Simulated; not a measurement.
## HfGeS: how the free axis answers a strain

HfGeS, P4/nmm, a = 3.585 Å, c = 7.899 Å. The structure is a COD entry; whether it is the stable form wasn't checked. The program: PBEsol, PAW, 420 eV, Γ-centred 10×10×6 mesh on 6 atoms, Gaussian smearing 0.10 eV; no spin polarisation. Series: biaxial strain in the a-b plane, c and atoms relaxed; x is the strain in per cent. y is the change of c in per cent of 7.899 Å.

```tsv
x (%)	y (%)
-3.0	2.00
-2.0	1.25
-1.0	0.59
0.0	0.00
1.0	-0.54
2.0	-1.05
3.0	?
```

Question: Fit y = c1 x + c2 x² to the other rows, say what c1 measures, and predict the missing y.

Answer: Least squares on the rows shown. y = −0.5769 x + 0.02846 x². With no stress along c, c1 = −2C13/C33 = -0.577. At x = 3.0 the fit asked for gives -1.47 %. The run gave -1.53 %, so the fit is 0.06 % too high, 1.7 % of the span of the series, against an rms of 0.01 % on the fitted rows. The row lies outside the fitted range. With a term in x³ added, a fit to the same known rows predicts -1.55 %, so most of the miss is curvature that the known rows already hold.

Spin–orbit coupling is left out, which can shift energies with elements as heavy as these.

Wall-clock times with 6 atoms in the input, where recorded: PBEsol single point, 29 s on one thread of Arm Neoverse V1; PBEsol cell relaxation (6 runs), 77 s to 1.8 min each on one thread of Intel Xeon Platinum 8488C (Sapphire Rapids). The times give a sense of scale, and aren't a controlled comparison. The hosts were shared, so the times are rough. The program was a development build.
